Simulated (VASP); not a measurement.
A run of VASP 6.6.1 is set up as follows.

Contents of INCAR:

```
SYSTEM = HgS
PREC = Accurate
ENCUT = 600
EDIFF = 1E-6
ISMEAR = 0
SIGMA = 0.03
LREAL = .False.
LASPH = .True.
NELM = 80
ALGO = Normal
ISIF = 3
LWAVE = .False.
LCHARG = .False.
GGA = MK
LUSE_VDW = .True.
AGGAC = 0.0
PARAM1 = 0.1234
PARAM2 = 0.711357
ZAB_VDW = -1.8867
IBRION = 2
NSW = 90
EDIFFG = -0.01
KPAR = 2
```

The input KPOINTS:

```
regular mesh
0
Gamma
  9 9 3
  0 0 0
```

The input POSCAR:

```
HgS
1.0
    4.1450000000      0.0000000000      0.0000000000
   -2.0725000000      3.5896752987      0.0000000000
    0.0000000000      0.0000000000      9.4960000000
Hg S
3 3
Direct
    0.7198000000      0.0000000000      0.6666666667
    0.0000000000      0.7198000000      0.3333333333
    0.2802000000      0.2802000000      0.0000000000
    0.4889000000      0.0000000000      0.1666666667
    0.0000000000      0.4889000000      0.8333333333
    0.5111000000      0.5111000000      0.5000000000
```

Potentials or basis: VASP PAW PBE potentials, release 64 (Hg, S).

The run is started by

```bash
$ cat potpaw_PBE.64/Hg/POTCAR potpaw_PBE.64/S/POTCAR > POTCAR
$ mpirun -np 2 vasp_std > vasp.out
```

Task: Predict the band gap on the k mesh.

Result: 1.15 eV, indirect (least direct gap 1.18 eV).

Task: What does it give for the space group after relaxing (to 0.05 Å)?

Result: P3_221 (No. 154).

Final structure:
```
Hg S
1.0
     4.18478    0.00000    0.00000
    -2.09239    3.62412    0.00000
     0.00000    0.00000    9.55854
Hg S
3 3
Direct
  0.71281 0.00000 0.66667
  0.00000 0.71281 0.33333
  0.28719 0.28719 0.00000
  0.50097 0.00000 0.16667
  0.00000 0.50097 0.83333
  0.49903 0.49903 0.50000
```

Caveat: spin-orbit coupling is left out, which moves the levels of the heavy elements; an odd mesh through Γ misses points on the zone boundary, where band edges often lie.

Time and hardware: the rev-vdW-DF2 cell relaxation behind this (6 atoms in its input) needed 20 min (wall time) on 2 MPI ranks of AMD EPYC 9R45 (Zen 5). The host was shared with other jobs, which can slow a run.
